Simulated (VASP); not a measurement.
Crystal: Ba2LiOsO6.

```
Os Ba O Li
1.0
     0.00000    4.05230    4.05230
     4.05230    0.00000    4.05230
     4.05230    4.05230    0.00000
Os Ba O Li
1 2 6 1
Direct
  0.00000 0.00000 0.00000
  0.75000 0.75000 0.75000
  0.25000 0.25000 0.25000
  0.76700 0.76700 0.23300
  0.23300 0.23300 0.76700
  0.76700 0.23300 0.76700
  0.23300 0.76700 0.76700
  0.23300 0.76700 0.23300
  0.76700 0.23300 0.23300
  0.50000 0.50000 0.50000
```

- Program: VASP 6.6.1
- Task: single point
- Functional: PBE
- Potentials or basis: VASP PAW PBE potentials, release 64 (Os, Ba_sv, O, Li_sv)
- Cutoff: 520 eV
- k mesh: 6 × 6 × 6
- Occupations: fermi-dirac, width 0.05 eV
- Spin: no spin polarisation

On this cell: largest force 0.715 eV/Å; band gap on the k mesh none (metal or under the smearing width).

The same run follows on a disturbed copy (atoms moved at random, drawn with an rms of 0.05 Å):

```
CELL_PARAMETERS angstrom
0.00000 4.05230 4.05230
4.05230 0.00000 4.05230
4.05230 4.05230 0.00000
ATOMIC_POSITIONS crystal
Os 0.00767 0.00522 0.98845
Ba 0.74800 0.75332 0.75246
Ba 0.23817 0.26325 0.24522
O 0.75738 0.76125 0.24591
O 0.23500 0.24186 0.74952
O 0.76111 0.23357 0.76455
O 0.22449 0.76907 0.77708
O 0.23296 0.76737 0.24343
O 0.77102 0.24411 0.23626
Li 0.49863 0.50886 0.49431
```

Problem. What changes?

Solution. The energy (extrapolated to zero smearing) moves by +21.5 meV/atom; largest force 3.940 eV/Å; band gap on the k mesh none (metal or under the smearing width).

Forces on the atoms (eV/Å):
```
Os   3.293  0.533 -2.098
Ba  -0.090 -0.139  0.081
Ba  -0.165  0.317  0.072
O    0.101 -0.110  1.248
O    0.080  0.203  0.258
O    0.218  0.171  0.069
O   -1.975  0.093  0.080
O   -0.201 -0.730  0.273
O   -1.080 -0.316 -0.082
Li  -0.180 -0.022  0.097
```

Caveats: an odd number of electrons without spin polarisation forces a metal; a magnetic or distorted state may lie lower.

Of two timed runs behind this (PBE single point; inputs of 10 atoms), the shorter needed 3.1 min of wall time and the longer 24 min, on one MPI rank of AMD EPYC 7R13 (Zen 3). Launch command: `mpirun -np 1 vasp_std > vasp.out`. The hosts were shared with other jobs.
